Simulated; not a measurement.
# HfS: under pressure, part 2 of 4

Aim: for HfS, follow cell and modes under pressure.

DFT LDA, scalar-relativistic, plane waves, PAW. The steps go on from the part before.

## 4. Phonons at Γ at 5 GPa

Contents of input.yaml:

```yaml
crystal:
  lattice:
    - [3.3004321953, 0.0, 0.0]
    - [-1.6502160977, 2.8582581246, 0.0]
    - [0.0, 0.0, 3.3567259488]
  atoms:
    - { symbol: Hf, position: [0.0, 0.0, 0.0] }
    - { symbol: S, position: [0.6666666667, 0.3333333333, 0.5] }
basis:
  ecutwfc: 420
kpoints:
  mp_grid: { grid: [12, 12, 12] }
hamiltonian:
  xc: lda
scf:
  occupations: { method: fermi_dirac, width: 0.15 }
output:
  eigenvalues: true
phonons:
  method: dfpt
  eigenvectors: true
```

Run with:

```bash
$ dft run input.yaml --threads 1 --pin off --max-ram 3072MiB --backend cpu --events-out ev --progress --plain --runs-dir out
```

Output, cut to the lines that bear on the results:

```text
Warning: RAYON_NUM_THREADS=1 ignored (pool sized by the plan → 1); use --threads N
zone centre: on kpoints.mp_grid the ground state, and the responses unless they are solved on pairs of k-points, stand on 301 of the mesh's 1728 k-points, reduced under 4 symmetry operations, with k and −k counted as one. Each operation leaves every solved displacement unchanged or reverses it
[...]
Pseudopotentials: kind: paw
[...]
--- Phonons (Γ-DFPT): 4 representative perturbations + reference, on 301 of 1728 k-points (Σ response iterations 12) ---
  k mesh reduced under 4 symmetry operations, with k and −k counted as one. Each operation leaves every solved displacement unchanged or reverses it
  ASR residual: 3.103e-4 → 0.000e0 eV/Å²; symmetrization residual: 1.224e-6 eV/Å²
  ASR residual per site (eV/Å²): 3.10e-4 1.16e-4
  Γ frequencies (cm⁻¹): 0.00 0.00 0.00 338.71 341.88 341.88
  non-analytic LO–TO correction: not included (Born effective charges unavailable; polar crystals: no LO–TO splitting at Γ)
```

It took 3 min on 1 thread of AMD EPYC (Zen 3), shared host; peak memory 0.88 GiB.

The optical modes at Γ, the three translations left out (i: imaginary):

| cm⁻¹ | THz | modes |
| --- | --- | --- |
| 339 | 10.15 | 1 |
| 342 | 10.25 | 2 |

## 5. Elastic constants at 5 GPa

Changes to input.yaml since step 4:

```diff
@@ -17,5 +17,7 @@
 output:
+  forces: true
+  stress: true
   eigenvalues: true
-phonons:
-  method: dfpt
-  eigenvectors: true
+elastic:
+  mode: relaxed_ion
+  amplitude: 0.005
```

Run with:

```bash
$ dft run input.yaml --threads 1 --pin off --max-ram 3072MiB --backend cpu --events-out ev --progress --plain --runs-dir out
```

Output:

```text
Warning: RAYON_NUM_THREADS=1 ignored (pool sized by the plan → 1); use --threads N
band count auto-derived: 21 (N_el = 32.0; filled up to band 16; 20 by the electrons, moments and atoms)
Engine: dft, x86_64-unknown-linux-gnu
Pseudopotentials: kind: paw
Pseudopotential: Hf, paw, valence charge 26, recommended cutoff 420 eV (normal), Hf.paw
Pseudopotential: S, paw, valence charge 6, recommended cutoff 420 eV (normal), S.paw
Functional definition: SPW92
  exchange = slater_x
  correlation = pw_c
Crystal: 2 atoms, lattice volume = 31.666 Å³
Basis set: ecut = 420 eV, 635 PW (Γ)
Bands: 21, of which v1, the nominal top of the filled ones, is band 16 counted from 1 (15 counted from 0)
Symmetry: 12 space group operations
Space group: P-6m2 (ITA 187), of the structure as read, at distance tolerance 3.2e-5 Å
k-points: 133 of 1728 (time reversal used)
Non-local potential: Hf, projectors of the file, l = 0: 3, l = 1: 2, l = 2: 2, l = 3: 3
Non-local potential: S, projectors of the file, l = 0: 2, l = 1: 2, l = 2: 2
PAW form: soft (Blöchl's): semilocal exchange-correlation on the pseudo side does not see the compensation charge
PAW frozen core: Hf, regenerated for the run's functional, and the local potential with it (the file was generated under x = pbe(κ = 0.804, μ = 0.2195149727645171), c = pbe(β = 0.06672455060314922))
PAW frozen core: S, regenerated for the run's functional, and the local potential with it (the file was generated under x = pbe(κ = 0.804, μ = 0.2195149727645171), c = pbe(β = 0.06672455060314922))
PAW one-centre angular grid: Hf, 590 points (default); XC on 64 Gauss nodes
PAW one-centre angular grid: S, 110 points (default); XC on 64 Gauss nodes
Initial density: superposition of atomic densities (neutral atoms: chi_scale 0, normalization atom), corrected by the library's trained network
Initial wavefunctions: pseudopotential atomic-orbital guess
Functional: x = slater, c = lda
SCF iter   1: F=—  HF=-16349.810370 eV  |F-HF|=—  |Δ(HF+E_count)|=         —  Δρ=6.99e-3  dr2=1.24e-2  ethr=1.77e-3  ⟨swp⟩=5.0  Hψ=12208  notcnv=0
preconditioner: auto → none  [metal: Δε(μ)=0.103 eV  Ē_g=18.031 eV  σ=0.150 eV  W_gap=0.17  n_scr=8 (ndim 8)  ℏωp=36.1 eV  f_vac=0.000  D(μ)=0.23/eV (n_scr^D=0)  sad-step TF]
SCF iter   2: F=—  HF=-16349.807469 eV  |F-HF|=—  |Δ(HF+E_count)|=   2.90e-3  Δρ=4.27e-3  dr2=5.72e-3  ethr=3.88e-5  ⟨swp⟩=1.2  Hψ=3888  notcnv=0
SCF iter   3: F=—  HF=-16349.805480 eV  |F-HF|=—  |Δ(HF+E_count)|=   1.99e-3  Δρ=9.44e-4  dr2=3.44e-4  ethr=1.79e-5  ⟨swp⟩=2.1  Hψ=4464  notcnv=0
SCF iter   4: F=—  HF=-16349.805267 eV  |F-HF|=—  |Δ(HF+E_count)|=   2.13e-4  Δρ=2.61e-4  dr2=9.95e-6  ethr=1.07e-6  ⟨swp⟩=2.0  Hψ=4476  notcnv=0
SCF iter   5: F=—  HF=-16349.805260 eV  |F-HF|=—  |Δ(HF+E_count)|=   6.09e-6  Δρ=3.55e-5  dr2=3.41e-7  ethr=3.11e-8  ⟨swp⟩=2.0  Hψ=4618  notcnv=0
SCF iter   6: F=—  HF=-16349.805259 eV  |F-HF|=—  |Δ(HF+E_count)|=   1.56e-6  Δρ=1.77e-5  dr2=1.29e-7  ethr=1.06e-9  ⟨swp⟩=2.1  Hψ=5004  notcnv=0
SCF iter   7: F=—  HF=-16349.805259 eV  |F-HF|=—  |Δ(HF+E_count)|=   5.30e-8  Δρ=6.04e-6  dr2=9.83e-9  ethr=4.02e-10  ⟨swp⟩=2.0  Hψ=4826  notcnv=0
SCF iter   8: F=—  HF=-16349.805259 eV  |F-HF|=—  |Δ(HF+E_count)|=   3.61e-9  Δρ=8.73e-7  dr2=1.21e-10  ethr=3.07e-11  ⟨swp⟩=2.0  Hψ=4406  notcnv=0
SCF iter   9: F=—  HF=-16349.805259 eV  |F-HF|=—  |Δ(HF+E_count)|=  9.09e-12  Δρ=2.04e-7  dr2=5.53e-12  ethr=3.78e-13 (applied; sched 1.00e-12)  ⟨swp⟩=2.1  Hψ=4957  notcnv=0
SCF iter  10: F=-16349.805259 eV  HF=-16349.805259 eV  |F-HF|=3.64e-12  |Δ(HF+E_count)|=  1.82e-12  Δρ=1.40e-8  dr2=2.76e-14  ethr=1.00e-12  ⟨swp⟩=4.2  Hψ=13136  notcnv=0
SCF 1 converged in 10 iterations: F = -16349.805259 eV  dr2 = 2.76e-14
Crystal: 2 atoms, lattice volume = 31.349 Å³
Symmetry: 4 space group operations
k-points: 301 of 1728 (time reversal used)
Initial density: handed on by an earlier stage of this run
Initial wavefunctions: pseudopotential atomic-orbital guess (no wavefunctions were taken with the density)
iter 1 solved again at ethr=7.56e-4 eV; its pass at ethr=3.10e-3 eV (dr2=2.42e-1 eV) is discarded
SCF iter   1: F=—  HF=-16349.914738 eV  |F-HF|=—  |Δ(HF+E_count)|=         —  Δρ=3.79e-2  dr2=2.43e-1  ethr=7.56e-4  ⟨swp⟩=1.0  Hψ=37053  notcnv=0
preconditioner: auto → none  [metal: Δε(μ)=0.065 eV  Ē_g=17.623 eV  σ=0.150 eV  W_gap=0.11  n_scr=8 (ndim 8)  ℏωp=36.3 eV  f_vac=0.000  D(μ)=0.22/eV (n_scr^D=0)]
SCF iter   2: F=—  HF=-16349.804650 eV  |F-HF|=—  |Δ(HF+E_count)|=   1.10e-1  Δρ=1.00e-2  dr2=1.49e-2  ethr=7.56e-4  ⟨swp⟩=2.0  Hψ=12644  notcnv=0
SCF iter   3: F=—  HF=-16349.793535 eV  |F-HF|=—  |Δ(HF+E_count)|=   1.11e-2  Δρ=4.86e-3  dr2=4.31e-3  ethr=4.67e-5  ⟨swp⟩=2.1  Hψ=11267  notcnv=0
SCF iter   4: F=—  HF=-16349.791807 eV  |F-HF|=—  |Δ(HF+E_count)|=   1.73e-3  Δρ=9.51e-4  dr2=1.56e-4  ethr=1.35e-5  ⟨swp⟩=2.0  Hψ=11150  notcnv=0
SCF iter   5: F=—  HF=-16349.792280 eV  |F-HF|=—  |Δ(HF+E_count)|=   4.72e-4  Δρ=5.88e-4  dr2=1.62e-4  ethr=4.86e-7  ⟨swp⟩=2.0  Hψ=11196  notcnv=0
SCF iter   6: F=—  HF=-16349.792243 eV  |F-HF|=—  |Δ(HF+E_count)|=   3.61e-5  Δρ=9.14e-5  dr2=2.83e-6  ethr=4.86e-7  ⟨swp⟩=2.0  Hψ=9963  notcnv=0
SCF iter   7: F=—  HF=-16349.792245 eV  |F-HF|=—  |Δ(HF+E_count)|=   1.81e-6  Δρ=2.37e-5  dr2=1.04e-7  ethr=8.86e-9  ⟨swp⟩=2.0  Hψ=11216  notcnv=0
SCF iter   8: F=—  HF=-16349.792245 eV  |F-HF|=—  |Δ(HF+E_count)|=   3.43e-8  Δρ=3.22e-6  dr2=1.85e-9  ethr=3.24e-10  ⟨swp⟩=2.0  Hψ=10838  notcnv=0
SCF iter   9: F=—  HF=-16349.792245 eV  |F-HF|=—  |Δ(HF+E_count)|=  7.99e-10  Δρ=5.65e-7  dr2=6.13e-11  ethr=5.77e-12  ⟨swp⟩=2.1  Hψ=11221  notcnv=0
SCF iter  10: F=—  HF=-16349.792245 eV  |F-HF|=—  |Δ(HF+E_count)|=  2.73e-11  Δρ=1.49e-7  dr2=3.62e-12  ethr=1.92e-13 (applied; sched 1.00e-12)  ⟨swp⟩=2.1  Hψ=10898  notcnv=0
SCF iter  11: F=-16349.792245 eV  HF=-16349.792245 eV  |F-HF|=3.64e-12  |Δ(HF+E_count)|=  1.82e-12  Δρ=2.25e-8  dr2=4.91e-14  ethr=1.00e-12  ⟨swp⟩=4.1  Hψ=29173  notcnv=0
SCF 2 converged in 11 iterations: F = -16349.792245 eV  dr2 = 4.91e-14
relax step   1: F+E_penalty+E_count = -16349.79224527 eV  Δ(F+E_penalty+E_count) = +0.000e0 eV  max|allowed force component| = 6.989e-2 eV/Å  Δτ_max = 0.0000 Å  (11 SCF iters, accepted)
Initial wavefunctions: those handed on with the density
iter 1 solved again at ethr=9.47e-8 eV; its pass at ethr=3.10e-3 eV (dr2=3.03e-5 eV) is discarded
SCF iter   1: F=—  HF=-16349.792462 eV  |F-HF|=—  |Δ(HF+E_count)|=         —  Δρ=4.06e-4  dr2=3.16e-5  ethr=9.47e-8  ⟨swp⟩=2.0  Hψ=28432  notcnv=0
preconditioner: auto → none  [metal: Δε(μ)=0.024 eV  Ē_g=18.064 eV  σ=0.150 eV  W_gap=0.04  n_scr=8 (ndim 8)  ℏωp=36.3 eV  f_vac=0.000  D(μ)=0.23/eV (n_scr^D=0)]
SCF iter   2: F=—  HF=-16349.792451 eV  |F-HF|=—  |Δ(HF+E_count)|=   1.07e-5  Δρ=1.62e-4  dr2=2.25e-6  ethr=9.47e-8  ⟨swp⟩=2.0  Hψ=8351  notcnv=0
SCF iter   3: F=—  HF=-16349.792449 eV  |F-HF|=—  |Δ(HF+E_count)|=   2.31e-6  Δρ=4.46e-5  dr2=1.64e-7  ethr=7.02e-9  ⟨swp⟩=2.4  Hψ=9180  notcnv=0
SCF iter   4: F=—  HF=-16349.792449 eV  |F-HF|=—  |Δ(HF+E_count)|=   1.98e-8  Δρ=5.98e-6  dr2=5.09e-9  ethr=5.12e-10  ⟨swp⟩=2.1  Hψ=10732  notcnv=0
SCF iter   5: F=—  HF=-16349.792449 eV  |F-HF|=—  |Δ(HF+E_count)|=  1.53e-10  Δρ=1.99e-6  dr2=9.54e-10  ethr=1.59e-11  ⟨swp⟩=2.0  Hψ=11184  notcnv=0
SCF iter   6: F=—  HF=-16349.792449 eV  |F-HF|=—  |Δ(HF+E_count)|=  2.40e-10  Δρ=6.51e-7  dr2=1.46e-10  ethr=2.98e-12  ⟨swp⟩=2.0  Hψ=11166  notcnv=0
SCF iter   7: F=—  HF=-16349.792449 eV  |F-HF|=—  |Δ(HF+E_count)|=  6.91e-11  Δρ=1.95e-7  dr2=3.33e-12  ethr=4.56e-13 (applied; sched 1.00e-12)  ⟨swp⟩=2.0  Hψ=10867  notcnv=0
SCF iter   8: F=-16349.792449 eV  HF=-16349.792449 eV  |F-HF|=5.46e-12  |Δ(HF+E_count)|=  1.82e-12  Δρ=1.47e-8  dr2=2.96e-14  ethr=1.00e-12  ⟨swp⟩=3.7  Hψ=29315  notcnv=0
SCF 3 converged in 8 iterations: F = -16349.792449 eV  dr2 = 2.96e-14
relax step   2: F+E_penalty+E_count = -16349.79244885 eV  Δ(F+E_penalty+E_count) = -2.036e-4 eV  max|allowed force component| = 7.969e-3 eV/Å  Δτ_max = 0.0033 Å  (8 SCF iters, accepted)
SCF iter   1: F=—  HF=-16349.792452 eV  |F-HF|=—  |Δ(HF+E_count)|=         —  Δρ=4.16e-5  dr2=3.33e-7  ethr=1.03e-8  ⟨swp⟩=5.2  Hψ=24021  notcnv=0
preconditioner: auto → none  [metal: Δε(μ)=0.026 eV  Ē_g=18.064 eV  σ=0.150 eV  W_gap=0.04  n_scr=8 (ndim 8)  ℏωp=36.3 eV  f_vac=0.000  D(μ)=0.23/eV (n_scr^D=0)]
SCF iter   2: F=—  HF=-16349.792452 eV  |F-HF|=—  |Δ(HF+E_count)|=   1.27e-7  Δρ=1.65e-5  dr2=2.35e-8  ethr=1.04e-9  ⟨swp⟩=1.6  Hψ=9861  notcnv=0
SCF iter   3: F=—  HF=-16349.792452 eV  |F-HF|=—  |Δ(HF+E_count)|=   8.03e-9  Δρ=4.57e-6  dr2=1.69e-9  ethr=7.35e-11  ⟨swp⟩=2.5  Hψ=10467  notcnv=0
SCF iter   4: F=—  HF=-16349.792452 eV  |F-HF|=—  |Δ(HF+E_count)|=  2.15e-10  Δρ=5.79e-7  dr2=5.12e-11  ethr=5.29e-12  ⟨swp⟩=2.1  Hψ=10242  notcnv=0
SCF iter   5: F=—  HF=-16349.792452 eV  |F-HF|=—  |Δ(HF+E_count)|=  1.82e-12  Δρ=2.20e-7  dr2=1.36e-11  ethr=1.60e-13 (applied; sched 1.00e-12)  ⟨swp⟩=2.0  Hψ=11211  notcnv=0
SCF iter   6: F=—  HF=-16349.792452 eV  |F-HF|=—  |Δ(HF+E_count)|=    0.00e0  Δρ=7.09e-8  dr2=1.50e-12  ethr=4.26e-14 (applied; sched 1.00e-12)  ⟨swp⟩=2.0  Hψ=11167  notcnv=0
SCF iter   7: F=-16349.792452 eV  HF=-16349.792452 eV  |F-HF|=0.00e0  |Δ(HF+E_count)|=    0.00e0  Δρ=1.91e-8  dr2=3.03e-14  ethr=1.00e-12  ⟨swp⟩=3.7  Hψ=29253  notcnv=0
SCF 4 converged in 7 iterations: F = -16349.792452 eV  dr2 = 3.03e-14
relax step   3: F+E_penalty+E_count = -16349.79245151 eV  Δ(F+E_penalty+E_count) = -2.664e-6 eV  max|allowed force component| = 3.510e-5 eV/Å  Δτ_max = 0.0003 Å  (7 SCF iters, accepted)
[... from here on, the SCF cycles and remarks between the steps are left out ...]
relax step   1: F+E_penalty+E_count = -16349.79954408 eV  Δ(F+E_penalty+E_count) = +0.000e0 eV  max|allowed force component| = 3.441e-2 eV/Å  Δτ_max = 0.0000 Å  (11 SCF iters, accepted)
relax step   2: F+E_penalty+E_count = -16349.79959441 eV  Δ(F+E_penalty+E_count) = -5.033e-5 eV  max|allowed force component| = 4.285e-4 eV/Å  Δτ_max = 0.0014 Å  (8 SCF iters, accepted)
relax step   3: F+E_penalty+E_count = -16349.79959442 eV  Δ(F+E_penalty+E_count) = -7.783e-9 eV  max|allowed force component| = 8.604e-7 eV/Å  Δτ_max = 0.0000 Å  (5 SCF iters, accepted)
relax step   1: F+E_penalty+E_count = -16349.80944308 eV  Δ(F+E_penalty+E_count) = +0.000e0 eV  max|allowed force component| = 3.337e-2 eV/Å  Δτ_max = 0.0000 Å  (11 SCF iters, accepted)
relax step   2: F+E_penalty+E_count = -16349.80949106 eV  Δ(F+E_penalty+E_count) = -4.798e-5 eV  max|allowed force component| = 5.620e-4 eV/Å  Δτ_max = 0.0014 Å  (8 SCF iters, accepted)
relax step   3: F+E_penalty+E_count = -16349.80949107 eV  Δ(F+E_penalty+E_count) = -1.365e-8 eV  max|allowed force component| = 1.310e-6 eV/Å  Δτ_max = 0.0000 Å  (5 SCF iters, accepted)
relax step   1: F+E_penalty+E_count = -16349.81214546 eV  Δ(F+E_penalty+E_count) = +0.000e0 eV  max|allowed force component| = 6.574e-2 eV/Å  Δτ_max = 0.0000 Å  (11 SCF iters, accepted)
relax step   2: F+E_penalty+E_count = -16349.81233292 eV  Δ(F+E_penalty+E_count) = -1.875e-4 eV  max|allowed force component| = 3.365e-4 eV/Å  Δτ_max = 0.0028 Å  (8 SCF iters, accepted)
relax step   3: F+E_penalty+E_count = -16349.81233292 eV  Δ(F+E_penalty+E_count) = -4.944e-9 eV  max|allowed force component| = 1.526e-6 eV/Å  Δτ_max = 0.0000 Å  (5 SCF iters, accepted)
relax step   1: F+E_penalty+E_count = -16349.80344698 eV  Δ(F+E_penalty+E_count) = +0.000e0 eV  max|allowed force component| = 3.010e-3 eV/Å  Δτ_max = 0.0000 Å  (10 SCF iters, accepted)
relax step   2: F+E_penalty+E_count = -16349.80344736 eV  Δ(F+E_penalty+E_count) = -3.824e-7 eV  max|allowed force component| = 3.664e-4 eV/Å  Δτ_max = 0.0001 Å  (6 SCF iters, accepted)
relax step   3: F+E_penalty+E_count = -16349.80344736 eV  Δ(F+E_penalty+E_count) = -5.901e-9 eV  max|allowed force component| = 2.117e-5 eV/Å  Δτ_max = 0.0000 Å  (5 SCF iters, accepted)
relax step   1: F+E_penalty+E_count = -16349.80480584 eV  Δ(F+E_penalty+E_count) = +0.000e0 eV  max|allowed force component| = 7.521e-4 eV/Å  Δτ_max = 0.0000 Å  (10 SCF iters, accepted)
relax step   2: F+E_penalty+E_count = -16349.80480586 eV  Δ(F+E_penalty+E_count) = -2.419e-8 eV  max|allowed force component| = 1.641e-5 eV/Å  Δτ_max = 0.0000 Å  (5 SCF iters, accepted)
relax step   1: F+E_penalty+E_count = -16349.80480584 eV  Δ(F+E_penalty+E_count) = +0.000e0 eV  max|allowed force component| = 7.521e-4 eV/Å  Δτ_max = 0.0000 Å  (10 SCF iters, accepted)
relax step   2: F+E_penalty+E_count = -16349.80480586 eV  Δ(F+E_penalty+E_count) = -2.384e-8 eV  max|allowed force component| = 9.216e-5 eV/Å  Δτ_max = 0.0000 Å  (5 SCF iters, accepted)
SCF iter   1: F=—  HF=-16349.804806 eV  |F-HF|=—  |Δ(HF+E_count)|=         —  Δρ=4.88e-7  dr2=4.57e-11  ethr=1.42e-12  ⟨swp⟩=6.4  Hψ=51842  notcnv=0
SCF iter   2: F=—  HF=-16349.804806 eV  |F-HF|=—  |Δ(HF+E_count)|=  2.00e-11  Δρ=1.93e-7  dr2=3.28e-12  ethr=1.43e-13 (applied; sched 1.00e-12)  ⟨swp⟩=1.2  Hψ=14317  notcnv=0
SCF iter   3: F=—  HF=-16349.804806 eV  |F-HF|=—  |Δ(HF+E_count)|=  3.64e-12  Δρ=5.32e-8  dr2=2.42e-13  ethr=1.03e-14 (applied; sched 1.00e-12)  ⟨swp⟩=2.4  Hψ=17097  notcnv=0
SCF iter   4: F=-16349.804806 eV  HF=-16349.804806 eV  |F-HF|=3.64e-12  |Δ(HF+E_count)|=    0.00e0  Δρ=8.49e-9  dr2=1.35e-14  ethr=1.00e-12  ⟨swp⟩=4.4  Hψ=36071  notcnv=0
SCF 31 converged in 4 iterations: F = -16349.804806 eV  dr2 = 1.35e-14
relax step   3: F+E_penalty+E_count = -16349.80480586 eV  Δ(F+E_penalty+E_count) = -3.674e-10 eV  max|allowed force component| = 2.344e-6 eV/Å  Δτ_max = 0.0000 Å  (4 SCF iters, accepted)
iter 1 solved again at ethr=1.00e-12 eV; its pass at ethr=3.10e-3 eV (dr2=1.60e-14 eV) is discarded
SCF iter   1: F=—  HF=-16349.804806 eV  |F-HF|=—  |Δ(HF+E_count)|=         —  Δρ=8.49e-9  dr2=1.35e-14  ethr=1.00e-12  ⟨swp⟩=2.0  Hψ=51056  notcnv=0
SCF iter   2: F=-16349.804806 eV  HF=-16349.804806 eV  |F-HF|=5.46e-12  |Δ(HF+E_count)|=  5.46e-12  Δρ=3.86e-9  dr2=1.58e-15  ethr=1.00e-12  ⟨swp⟩=4.5  Hψ=36162  notcnv=0
SCF 32 converged in 2 iterations: F = -16349.804806 eV  dr2 = 1.58e-15
iter 1 solved again at ethr=1.99e-4 eV; its pass at ethr=3.10e-3 eV (dr2=6.35e-2 eV) is discarded
SCF iter   1: F=—  HF=-16349.837472 eV  |F-HF|=—  |Δ(HF+E_count)|=         —  Δρ=2.00e-2  dr2=6.38e-2  ethr=1.99e-4  ⟨swp⟩=1.0  Hψ=58070  notcnv=0
Step cancelled. What follows is not a result of the run: it is the report of the last solve that finished, which converged after 2 SCF iterations.
Free energy (F): -16349.804806 eV
Harris-Foulkes:  -16349.804806 eV  (|F-HF|=5.46e-12)
Internal energy: -16349.784404 eV  (E = F + TS)
E sigma→0 (E₀):  -16349.794605 eV
Entropy (-TS):   -0.020402 eV (-10.201 meV/atom)
Fermi energy:    19.719104 eV
--- Per-component energies (eV) ---
  E_band       = 82.019654
  E_kinetic    = 540.332101
  E_local      = -5495.662618  (includes V_loc(G=0)·N_el)
  E_nonlocal   = -1203.573327
  E_hartree    = 2595.667046
  E_xc         = -397.732734
  E_vxc        = -359.580702  (∫ρ·V_xc dr)
  E_paw        = -7254.815190  (= ΣΔE_a)
  E_vpaw       = 1409.170107  (= ΣTr[D̂ρ^β])
  E_aug_tail   = -0.000000  (compensation charges beyond the density's cutoff)
  E_ewald      = -5136.610123
  E_core_change = 2.610440  (= ΣΔE_core)
  E_smearing   = -0.020402  (= −TS)
  E_closure    = 0.000000  (closes the sum)
  Σ components = -16349.804806   (vs F -16349.804806, Δ=0.00e0)
--- Forces (eV/Å), atoms counted from 1 ---
  atom   1  Hf     0.00000000    -0.00000017     0.00000253
  atom   2  S      0.00000000     0.00000015    -0.00000250
  max |Σ_I F_I| component: 3.33e-8 eV/Å
--- Stress (GPa, compression-positive) ---
        5.004220      -0.000000       0.000000
       -0.000000       5.006823      -0.904010
        0.000000      -0.904010       5.007752
  P = ⅓ Tr σ = 5.0063 GPa (50.063 kbar)
End of that report.
Error: SIGTERM received: cancelled by the caller after 1 completed SCF iterations
```

Run time: 20 min. Hardware: 1 thread of AMD EPYC (Zen 3), shared host.

It was stopped at the time limit.

(Part 2 of 4 ends here.)
